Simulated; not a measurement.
Theory: DFT r2SCAN, scalar-relativistic, plane waves, PAW. Settings: cutoff 500 eV, Γ-centred meshes no coarser than 0.19 Å⁻¹ for metals and 0.3 Å⁻¹ for insulators (2π included), Gaussian smearing.

Temperature and zero-point effects are left out. Only the structures computed here compete, so a lower one can exist. For metals, differences of a few meV/atom aren't resolved. No dispersion correction is applied, so the spacing between layers, chains or molecules is poorly fixed, and with it the volume and density (InP3 P6_3/mmc). No run is spin-polarised.

5 distinct structures were compared, and 3 of them are shown here.

(1) Which of these relaxed structures of InP3 is the lowest in energy?
A. Space group Pm-3m (No. 221), cubic, a = 4.148 Å. Around In lie 12 P at 2.93 Å; P is coordinated by 4 In at 2.93 Å and 8 P at 2.93 Å.
B. Space group P6_3/mmc (No. 194), hexagonal, a = 4.675 Å, c = 9.332 Å. In is coordinated by 3 P at 2.70 Å and 6 P at 2.91 Å; P on Wyckoff site b (2 atoms of the primitive cell) has 3 In at 2.70 Å and 6 P at 2.91 Å; P on Wyckoff site f (4 atoms of the primitive cell) has 1 P at 2.17 Å.
C. Space group R-3m (No. 166), trigonal, a = 7.483 Å, c = 10.108 Å. In has 3 P at 2.66 Å and 3 P at 2.92 Å; P has 2 P at 2.21 Å.

Answers

(1) C. The R-3m (No. 166) one; the nearest of the others lies 859 meV/atom higher.

Cost: 8 of the runs behind this (r2SCAN cell relaxation; inputs of 4 to 8 atoms) needed 59 s to 8.7 min of wall time each (median 84 s), on 1 to 2 threads of various Arm Neoverse and Intel Xeon processors (where recorded). Some hosts were shared with other jobs. The program was a development build.
